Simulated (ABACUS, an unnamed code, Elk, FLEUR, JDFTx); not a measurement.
PBE equilibrium volume of 12 crystals in 5 set-ups

The same calculation (PBE, Γ-centred k mesh with a spacing near 0.25 Å⁻¹, Fermi-Dirac smearing of 0.05 eV, no spin-orbit coupling) was run on each cell with:

- A: FLEUR, all-electron
- B: unnamed-code LAPW, all-electron LAPW, scalar-relativistic
- C: Elk, APW+lo, large basis, all-electron
- D: ABACUS, PseudoDojo NC SR 0.4.1 PBE standard, cutoffs 490 to 1211 eV
- E: JDFTx, PseudoDojo-SR-PBE-0.5-standard, cutoffs 490 to 1197 eV

Volumes are energy minima over scaled cells at fixed shape and fractions. Spin polarisation and spin-orbit coupling are off unless named.

| crystal | A (Å³/atom) | B (Å³/atom) | C (Å³/atom) | D (Å³/atom) | E (Å³/atom) |
| --- | --- | --- | --- | --- | --- |
| ZrB2 (P6/mmm, 3 atoms) | 10.286 | 10.284 | 10.285 | 10.284 | 10.284 |
| Tc (P6_3/mmc, 2 atoms) | 14.435 | 14.434 | 14.435 | 14.453 | 14.453 |
| Mg (P6_3/mmc, 2 atoms) | 22.984 | 22.979 | 22.977 | 23.039 | 23.039 |
| Ta (Im-3m) | 18.239 | 18.241 | 18.240 | ? | 18.243 |
| Si (Fd-3m) | 20.458 | 20.455 | 20.465 | ? | 20.449 |
| KCl (Fm-3m) | 32.493 | 32.488 | 32.496 | 32.466 | 32.465 |
| NaI (Fm-3m) | 34.821 | 34.813 | 34.822 | ? | 34.790 |
| Be (P6_3/mmc, 2 atoms) | 7.913 | 7.911 | 7.916 | 7.972 | 7.973 |
| Hf (P6_3/mmc, 2 atoms) | 22.503 | 22.507 | 22.501 | 22.515 | 22.515 |
| Ca (Fm-3m) | 42.164 | 42.165 | 42.167 | 42.151 | 42.151 |
| SiC (F-43m) | 10.503 | 10.502 | 10.513 | 10.503 | 10.503 |
| KBr (Fm-3m) | 37.679 | 37.681 | 37.683 | 37.658 | 37.658 |

Task: Estimate what D gave in the places left open.

Result: In the rows shown D lies -0.01 % from the mean of the all-electron results in the median. The runs gave Ta 18.243 Å³/atom (+0.02 %); Si 20.448 Å³/atom (-0.06 %); NaI 34.805 Å³/atom (-0.04 %). The figures use the values as printed, and the reference carries errors of its own.

Wall times, where recorded: PBE equation of state in the unnamed code (12 runs), 7.5 s to 5.1 min each on 1 to 2 threads. They ran on various AMD EPYC, Arm Neoverse and Intel Xeon processors. Each time covers all that its run computed. The hosts were shared, and the unnamed code was a development build.
